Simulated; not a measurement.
# TaRu (Cmmm): single point with PBE

Aim: the single point of TaRu with PBE.

Everything below comes from runs of the program. Logs are shortened: lines on timing, memory, paths and dates and some standing lists are left out, and cuts for length are marked.

## Step 1: Starting point

The structure is orthorhombic, space group Cmmm (No. 65). Conventional cell: a = 3.308 Å, b = 4.683 Å, c = 4.162 Å, α = 90.00°, β = 90.00°, γ = 90.00°. Ta (site symmetry mmm) has 4 Ru at 2.66 Å and 4 Ta at 2.87 Å as nearest neighbours. Ru (site symmetry mmm) is surrounded by 4 Ta at 2.66 Å and 4 Ru at 2.87 Å.

The cell comes from a database or a generator and needn't be the stable form of this composition.

## Step 2: Single point, PBE

The input, input.yaml:

```yaml
crystal:
  lattice:
    - [1.654122, -2.341613, 0.0]
    - [1.654122, 2.341613, 0.0]
    - [0.0, 0.0, 4.162423]
  atoms:
    - { symbol: Ta, position: [0.5, 0.5, 0.5] }
    - { symbol: Ru, position: [0.0, 0.0, 0.0] }
hamiltonian:
  xc: pbe
  pseudopotentials: { kind: paw }
kpoints:
  mp_grid: { grid: [10, 10, 7] }
scf:
  occupations: { method: gaussian, width: 0.024 }
output:
  forces: true
  stress: true
  eigenvalues: true
  write_density: true
  write_potential: true
  elf: true
  volumetric_format: npy
```

Potentials or basis: built-in PAW.

Run with:

```bash
$ dft run input.yaml --threads 2 --pin off --max-ram 5632MiB --backend cpu --events-out ev --progress --plain --runs-dir out
```

The program printed:

```text
Warning: RAYON_NUM_THREADS=2 ignored (pool sized by the plan → 2); use --threads N
Engine: dft, aarch64-unknown-linux-gnu
Pseudopotentials: kind: paw
Pseudopotential: Ta, paw, valence charge 13, recommended cutoff 420 eV (normal), Ta.paw
Pseudopotential: Ru, paw, valence charge 16, recommended cutoff 420 eV (normal), Ru.paw
Functional definition: PBE
  parameter kappa = 0.804
  parameter beta = 0.06672455060314922
  exchange = pbe_x(kappa = kappa, mu = beta*pi^2/3)
  correlation = pbe_c(beta = beta)
Crystal: 2 atoms, lattice volume = 32.245 Å³
Basis set: ecut = 420 eV, 627 PW (Γ), exchange–correlation on 40×40×60 points (8 copies of the dense FFT grid, shifted against one another)
Bands: 19, of which v1, the nominal top of the filled ones, is band 15 counted from 1 (14 counted from 0)
Symmetry: 8 space group operations
Space group: Cmmm (ITA 65), of the structure as read, at distance tolerance 3.2e-5 Å
k-points: 124 of 700
Non-local potential: Ta, projectors of the file, l = 0: 3, l = 1: 2, l = 2: 2, l = 3: 1
Non-local potential: Ru, projectors of the file, l = 0: 3, l = 1: 2, l = 2: 2, l = 3: 1
PAW form: soft (Blöchl's): semilocal exchange-correlation on the pseudo side does not see the compensation charge
PAW one-centre angular grid: Ta, 590 points (default); XC on 64 Gauss nodes
PAW one-centre angular grid: Ru, 590 points (default); XC on 64 Gauss nodes
Initial density: superposition of atomic densities (neutral atoms: chi_scale 0, normalization atom), corrected by the library's trained network
Initial wavefunctions: pseudopotential atomic-orbital guess
Functional: x = pbe(κ = 0.804, μ = 0.2195149727645171), c = pbe(β = 0.06672455060314922)
SCF iter   1: F=—  HF=-15811.191819 eV  |F-HF|=—  |Δ(HF+E_count)|=         —  Δρ=8.02e-3  dr2=3.14e-2  ethr=1.77e-3  ⟨swp⟩=5.8  Hψ=10150  notcnv=0
preconditioner: auto → none  [metal: Δε(μ)=0.019 eV  Ē_g=5.451 eV  σ=0.024 eV  W_gap=0.42  n_scr=6 (ndim 8)  ℏωp=23.6 eV  f_vac=0.000  D(μ)=2.45/eV (n_scr^D=22)  sad-step TF]
SCF iter   2: F=—  HF=-15811.191283 eV  |F-HF|=—  |Δ(HF+E_count)|=   5.36e-4  Δρ=5.60e-3  dr2=2.12e-2  ethr=1.08e-4  ⟨swp⟩=1.6  Hψ=3590  notcnv=0  defer=11
SCF iter   3: F=—  HF=-15811.189164 eV  |F-HF|=—  |Δ(HF+E_count)|=   2.12e-3  Δρ=1.20e-3  dr2=3.25e-4  ethr=7.30e-5  ⟨swp⟩=2.0  Hψ=2740  notcnv=0  defer=22
SCF iter   4: F=—  HF=-15811.189137 eV  |F-HF|=—  |Δ(HF+E_count)|=   2.61e-5  Δρ=3.51e-4  dr2=1.70e-5  ethr=1.12e-6  ⟨swp⟩=2.1  Hψ=3613  notcnv=0  defer=24
SCF iter   5: F=—  HF=-15811.189141 eV  |F-HF|=—  |Δ(HF+E_count)|=   3.96e-6  Δρ=7.21e-5  dr2=1.19e-6  ethr=5.87e-8  ⟨swp⟩=2.1  Hψ=3855  notcnv=0  defer=24
SCF iter   6: F=-15811.189141 eV  HF=-15811.189141 eV  |F-HF|=9.88e-9  |Δ(HF+E_count)|=   1.81e-7  Δρ=1.31e-5  dr2=2.81e-8  ethr=3.45e-10  ⟨swp⟩=10.5  Hψ=17268  notcnv=0
SCF 1 converged in 6 iterations: F = -15811.189141 eV  dr2 = 2.81e-8
SCF converged after 6 iterations
Free energy (F): -15811.189141 eV
Harris-Foulkes:  -15811.189141 eV  (|F-HF|=9.88e-9)
Internal energy: -15811.188501 eV  (E = F + TS)
E sigma→0 (E₀):  -15811.188821 eV
Entropy (-TS):   -0.000640 eV (-0.320 meV/atom)
Fermi energy:    20.566292 eV
--- Per-component energies (eV) ---
  E_band       = -184.783121
  E_kinetic    = 879.795912
  E_local      = -1970.842140  (includes V_loc(G=0)·N_el)
  E_nonlocal   = 358.267680
  E_hartree    = 663.015110
  E_xc         = -408.826304
  E_vxc        = -442.995778  (∫ρ·V_xc dr)
  E_paw        = -11857.625125  (= ΣΔE_a)
  E_vpaw       = -335.037904  (= ΣTr[D̂ρ^β])
  E_aug_tail   = -0.000025  (compensation charges beyond the density's cutoff)
  E_ewald      = -3474.973610
  E_smearing   = -0.000640  (= −TS)
  E_closure    = -0.000000  (closes the sum)
  Σ components = -15811.189141   (vs F -15811.189141, Δ=0.00e0)
--- Forces (eV/Å), atoms counted from 1 ---
  atom   1  Ta     0.00000000    -0.00000000     0.00000000
  atom   2  Ru    -0.00000000     0.00000000     0.00000000
  max |Σ_I F_I| component: 7.27e-30 eV/Å
--- Stress (GPa, compression-positive) ---
        0.217361       0.000000       0.000000
        0.000000      -2.609943      -0.000000
        0.000000      -0.000000       0.157057
  P = ⅓ Tr σ = -0.7452 GPa (-7.452 kbar)
--- Band table (eV; the first three rows and the last of 124) ---
  k-point 0: bands = ["-52.1033", "-47.3239", "-22.2103", "-22.0025", "-21.8309", "-13.8960", "-13.4698", "-13.3321", "12.3739", "15.1301", "16.9328", "17.8920", "18.9544", "20.2254", "20.2571", "21.5467", "23.0350", "24.1055", "24.2907"]
  k-point 1: bands = ["-52.1030", "-47.3245", "-22.2048", "-22.0017", "-21.8309", "-13.9114", "-13.4732", "-13.3320", "12.6277", "15.2399", "17.0224", "18.1082", "19.0346", "20.0896", "20.1942", "20.9909", "22.7073", "23.8953", "24.1930"]
  k-point 2: bands = ["-52.1023", "-47.3257", "-22.1925", "-22.0000", "-21.8308", "-13.9461", "-13.4810", "-13.3317", "13.3264", "15.4615", "17.2612", "18.7006", "19.2256", "19.6826", "19.8628", "20.1254", "21.8096", "23.4861", "23.9905"]
  k-point 123: bands = ["-52.0507", "-47.2287", "-22.1968", "-22.1521", "-22.1226", "-14.3064", "-13.8890", "-13.7980", "16.3830", "16.7213", "16.7446", "17.9235", "18.2722", "19.6716", "21.0251", "21.7039", "22.4760", "26.9892", "27.1457"]
```

Wall time 3.1 s (2 threads of Arm Neoverse V1, shared host); peak memory 0.36 GiB.

Results:

```yaml
Free_energy: -15811.1891 eV
Pressure: -0.7 GPa
Band_gap_on_the_k_mesh: none (metal or under the smearing width)
```

Spin-orbit coupling is left out, which matters for the levels of Ta.
